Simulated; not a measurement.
## PbS: the effect of functional

Crystal: PbS.

```
CELL_PARAMETERS angstrom
2.12075 -6.10880 0.00000
2.12075 6.10880 0.00000
0.00000 0.00000 4.36325
ATOMIC_POSITIONS crystal
Pb 0.13056 0.86944 0.25000
Pb 0.86944 0.13056 0.75000
S 0.35480 0.64520 0.25000
S 0.64520 0.35480 0.75000
```

Measurements of this composition are mostly on another form, of space group No. 225.

The cell isn't the ideal one: volume scaled by 1.06.

Alike in all runs:

- Program: an electronic-structure code
- Task: single point
- Potentials or basis: all-electron LAPW, scalar-relativistic
- Cutoff: 194 eV (chosen from the basis error)
- Basis error allowed: 0.002 eV/atom
- k mesh: 7 × 7 × 6
- Occupations: fermi-dirac, width 0.05 eV
- Spin: no spin polarisation

| functional | gap on the mesh (eV) | pressure (GPa) | largest force (eV/Å) |
| --- | --- | --- | --- |
| LDA | 1.19 | -5.9 | 0.43 |
| PBEsol | 1.25 | -4.4 | 0.36 |
| r2SCAN | ? | ? | ? |

Q: What does the run with functional r2SCAN give?

A: gap on the mesh 1.62 eV; pressure -2.9 GPa; largest force 0.35 eV/Å.

Caveats: spin-orbit coupling is left out, which as a rule narrows the gap of such compounds by several tenths of an eV; an odd mesh through Γ misses points on the zone boundary, where band edges often lie.

Wall times with 4 atoms in the input: LDA single point, 29 s; PBEsol single point, 31 s; r2SCAN single point, 33 s. They ran on 2 threads of Arm Neoverse V1. Launch command: `dft run input.yaml --threads 2 --pin off --max-ram 6144MiB --backend cpu --events-out ev --progress --plain --runs-dir out`. This isn't a like-for-like benchmark. The hosts were shared, so the times are rough. The program was a development build.
